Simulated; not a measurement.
## From the elastic tensor of SiO₂ to moduli and sound speeds

Theory: DFT PBEsol, scalar-relativistic, plane waves, PAW. Plane waves to 420 eV; Γ-centred k mesh 6×6×6; fixed occupations. No spin polarisation.

Symmetry: Ima2, No. 46, orthorhombic system. The conventional cell has a = 9.881 Å, b = 8.568 Å, c = 5.123 Å, α = 90.00°, β = 90.00°, γ = 90.00°. Around Si (site symmetry 1) lie 4 O at 1.61 to 1.62 Å. O (site symmetry 1) is surrounded by 2 Si at 1.62 Å. O (site symmetry m) has 2 Si at 1.62 Å as nearest neighbours. Around O (site symmetry 2) lie 2 Si at 1.61 Å.

Relaxed-ion constants (GPa, on the Cartesian axes of the calculation):
```
 58.9  51.2  -0.2   0.0   0.0   0.0
 51.2  66.6 -14.4   0.0   0.0   0.0
 -0.1 -14.4  59.7   0.0   0.0   0.0
  0.0   0.0   0.0  10.7   0.0   0.0
  0.0   0.0   0.0   0.0  19.2   0.0
  0.0   0.0   0.0   0.0   0.0  45.6
```

Density 1.840 g/cm³; 12 atoms in 216.84 Å³.

The values that follow are for a polycrystal of randomly turned grains, by Hill's mean where one number stands. In a crystal this anisotropic the Voigt and Reuss bounds lie far apart, so Hill's mean and the sound speeds and Debye temperature from it are rough.

With S = C⁻¹: B_V = (C11+C22+C33+2(C12+C13+C23))/9, G_V = (C11+C22+C33−C12−C13−C23+3(C44+C55+C66))/15, 1/B_R = S11+S22+S33+2(S12+S13+S23), 15/G_R = 4(S11+S22+S33−S12−S13−S23)+3(S44+S55+S66); Hill is their mean. Then v_l = √((B+4G/3)/ρ), v_t = √(G/ρ), v_m = [(2/v_t³+1/v_l³)/3]^(−1/3) and Θ = (ħ/k_B)·v_m·(6π²n/V)^(1/3) for n atoms in the volume V; E = 9BG/(3B+G), ν = (3B−2G)/(2(3B+G)) and A^U = 5G_V/G_R + B_V/B_R − 6.

- Bulk modulus, Voigt / Reuss / Hill: 28.7 / 24.3 / 26.5 GPa
- Shear modulus, Voigt / Reuss / Hill: 25.0 / 12.4 / 18.7 GPa
- Young's modulus: 45 GPa
- Poisson ratio: 0.214
- Pugh ratio B/G: 1.42
- Universal anisotropy index: 5.23
- Longitudinal and transverse sound speeds: 5288 and 3189 m/s
- Debye temperature from the mean sound speed: 400 K

This form isn't the usual stable structure of the compound.

Cost: 1 run of about 47 core-minutes, on Intel Xeon Platinum 8581C (Emerald Rapids) (shared hosts).